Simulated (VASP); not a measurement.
Crystal: MgCu2.

```xyz
6
Lattice="0.0000 3.4719 3.4719 3.4719 0.0000 3.4719 3.4719 3.4719 0.0000" Properties=species:S:1:pos:R:3 pbc="T T T"
Mg    3.4719    3.4719    3.4719
Mg    5.2079    5.2079    5.2079
Cu    0.8680    0.8680    0.8680
Cu    0.8680    2.6039    2.6039
Cu    2.6039    2.6039    0.8680
Cu    2.6039    0.8680    2.6039
```

Base run:

| Item | Value |
| --- | --- |
| Program | VASP 6.6.1 |
| Functional | PBEsol |
| Potentials or basis | VASP PAW PBE potentials, release 64 (Mg, Cu) |
| Cutoff | 700 eV |
| k mesh | 10 × 10 × 10 |
| Occupations | gaussian, width 0.1 eV |
| Spin | no spin polarisation |

Its results: band gap on the k mesh none (metal or under the smearing width); pressure -0.1 GPa.

Problem. The run is repeated on the same cell with these changes: functional from PBEsol to r2SCAN; cutoff from 700 eV to 520 eV. What comes out?

Solution. Band gap on the k mesh none (metal or under the smearing width); pressure 0.8 GPa.

Caveats: the PAW data sets were made with another functional, which shifts forces and pressure a little.

Wall times with 6 atoms in the input: PBEsol single point, 87 s; r2SCAN single point, 5 min. They ran on one MPI rank of Intel Xeon 6975P-C (Granite Rapids). Launch command: `mpirun -np 1 vasp_std > vasp.out`. The times give a sense of scale, and aren't a controlled comparison. The hosts were shared, so the times are rough.
